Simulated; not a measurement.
Space group P4/nmm:1 (No. 129). a = 3.476 Å, b = 3.476 Å, c = 7.872 Å, α = 90.00°, β = 90.00°, γ = 90.00°
| atom | site | symmetry | x | y | z |
| --- | --- | --- | --- | --- | --- |
| Nb | 2c | 4mm | 0.5000 | 0.0000 | 0.2546 |
| Si | 2a | -4m2 | 0.0000 | 0.0000 | 0.0000 |
| As | 2c | 4mm | 0.5000 | 0.0000 | 0.6109 |

Equation of state of this NbSiAs structure (not necessarily the ground state), with shape and atoms relaxed at each volume where symmetry leaves them free. It has no gap at any of these volumes. Method: DFT PBEsol, scalar-relativistic, plane waves, PAW.

Plane waves to 420 eV, a k mesh through Γ of 10×10×6 on the computed 6-atom cell and Gaussian smearing (0.10 eV); no spin polarisation.

```csv
V (Å³/atom),E − E(largest V) (meV/atom),P (GPa)
13.949,79.85,28.07
14.424,9.96,19.27
14.900,-35.84,11.78
15.375,-61.11,5.41
15.851,-68.93,0.00
16.326,-61.91,-4.60
16.802,-42.31,-8.48
17.436,0.00,-12.69
```

Fit a third-order Birch–Murnaghan equation to E(V).

V0 = 15.85 Å³/atom, B0 = 166 GPa, B0' = 4.4.

Wall time of the runs with 6 atoms in the input, where recorded: PBEsol fixed-volume relaxation (4 runs), 53 to 62 s each; PBEsol cell relaxation, 78 s. They ran on one thread of Arm Neoverse V2. Each time covers all that its run computed. The hosts were shared, and the program was a development build.
